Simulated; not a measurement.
## KF under compression and expansion

```
K F
1.0
     0.00000    2.65441    2.65441
     2.65441    0.00000    2.65441
     2.65441    2.65441    0.00000
K F
1 1
Direct
  0.00000 0.00000 0.00000
  0.50000 0.50000 0.50000
```

The cell is the one relaxed in the Materials Project (mp-463), not relaxed further here; entries there can be hypothetical.

Methods: DFT, r2SCAN, all-electron LAPW, scalar-relativistic; DFT, r2SCAN, PAW with the program's default frozen-core files, scalar-relativistic.

For LAPW: a Γ-centred 9×9×9 k mesh, Fermi–Dirac smearing of 0.02 eV, basis error target 0.25 meV/atom, no spin polarisation. PAW takes a cutoff of 500 eV at this cell (files made with PBE, cores remade for this functional). The runs share mesh, smearing and spin set-up. Plane-wave (PAW) pressures include the program's estimate of the Pulay term.

The cell above is scaled evenly, with fractional coordinates and shape held.

Question: Estimate the equilibrium volume and bulk modulus that full-potential LAPW gives for this fixed shape.

Answer: V0 = 18.79 Å³/atom, B0 = 35 GPa, B0′ = 4.9, from a third-order Birch–Murnaghan fit to these pressures:
| V/V(cell) | V (Å³/atom) | P, LAPW (GPa) | P, PAW (GPa) | gap on the k mesh, LAPW (eV) |
| --- | --- | --- | --- | --- |
| 0.9600 | 17.955 | 1.81 | 1.83 | 7.17 |
| 0.9800 | 18.329 | 0.94 | 0.96 | 7.05 |
| 1.0000 | 18.703 | 0.18 | 0.19 | 6.94 |
| 1.0200 | 19.077 | -0.51 | -0.49 | 6.83 |
| 1.0400 | 19.451 | -1.11 | -1.10 | 6.73 |

PAW's V0 lies 0.04 % from the all-electron value and its B0 0.1 %. Symmetry fixes shape and coordinates here, so this is the relaxed modulus.

Time and hardware: 10 timed runs behind this (inputs of 2 atoms) needed 3.9 to 12 s of wall time each (median 9.3 s), on one thread (processor not recorded). The program was a development build.
